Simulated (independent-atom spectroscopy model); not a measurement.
NdNi₂P₂: electron backscattering and penetration

Material: NdNi₂P₂, density 7.31 g/cm³ (from a cell in the Crystallography Open Database). Monte Carlo simulation with 6000 electron tracks, free-atom Dirac elastic cross sections and the Joy-Luo stopping power; no straggling, secondaries or channelling.

Input settings:

```yaml
task: "sem"
elements: ["Nd", "Ni", "P"]
counts: [1, 2, 2]
density: 7.31   # g/cm^3
beam_energy: [5, 25, 30]   # keV
tilt: 60   # deg
```

Beam tilt 60° from the normal.

```
beam (keV)  backscatter coefficient  mean exit energy / beam energy  depth holding 99 % of tracks (nm)  median deposition depth (nm)  radius holding 90 % of exits (nm)
         5                     0.52                            0.76                                120                            30                                 76
        25                     0.54                            0.79                               1600                           440                                990
        30                     0.54                            0.80                               2200                           590                               1300
```

Run: 1.6 s of CPU time on 1 thread of Intel(R) Xeon(R) Processor @ 2.60GHz (shared host), peak memory 0.87 GiB.
